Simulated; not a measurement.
## Ca (Fm-3m): r²SCAN against PBEsol

```yaml
crystal:
  lattice:
    - [0.00000, 2.78387, 2.78387]
    - [2.78387, 0.00000, 2.78387]
    - [2.78387, 2.78387, 0.00000]
  atoms:
    - { symbol: Ca, position: [0.00000, 0.00000, 0.00000] }
```

This cell (43.15 Å³ an atom) was relaxed by PAW under r²SCAN, and each functional gets its own cell relaxed so. Quantity: harmonic phonons by finite displacements (negative means unstable), on a 4×4×4 q mesh.

Runs: (1) r²SCAN, all-electron LAPW, scalar-relativistic; k mesh 16×16×16, Fermi-Dirac smearing of 0.100 eV, basis error target 1 meV/atom. (2) PBEsol, all-electron LAPW, scalar-relativistic; k mesh 16×16×16, Fermi-Dirac smearing of 0.050 eV, basis error target 1 meV/atom.

Under r²SCAN: highest mode = 170 cm⁻¹, lowest at L = 76.3 cm⁻¹, lowest at X = 131 cm⁻¹, lowest at W = 110 cm⁻¹, Grüneisen γ (heat-capacity mean at 300 K) = 1.05.

Problem. Which way does PBEsol move the volume, and by how much?

Solution. a = 5.455 Å, 40.58 Å³ an atom: 6.0 % smaller.

Problem. What does PBEsol give for these quantities?

Solution. 

```tsv
quantity	r²SCAN	PBEsol	change
highest mode	170 cm⁻¹	171 cm⁻¹	under 1 %
lowest at L	76.3 cm⁻¹	78.3 cm⁻¹	+3 %
lowest at X	131 cm⁻¹	131 cm⁻¹	under 1 %
lowest at W	110 cm⁻¹	110 cm⁻¹	under 1 %
Grüneisen γ (heat-capacity mean at 300 K)	1.05	1.08	+3 %
```

Limits of these numbers: responses of metals move with mesh and smearing.

Wall-clock times, where recorded: PBEsol phonon run, 4 min on 2 threads of AMD EPYC 9R45 (Zen 5); r2SCAN phonon run, 11 min on 2 threads of Arm Neoverse V2. Launch command of the longer: `dft run input.yaml --threads 2 --pin off --max-ram 10240MiB --backend cpu --events-out ev --progress --plain --runs-dir out`. Each time covers all that its run computed. The hosts were shared, and the program was a development build.
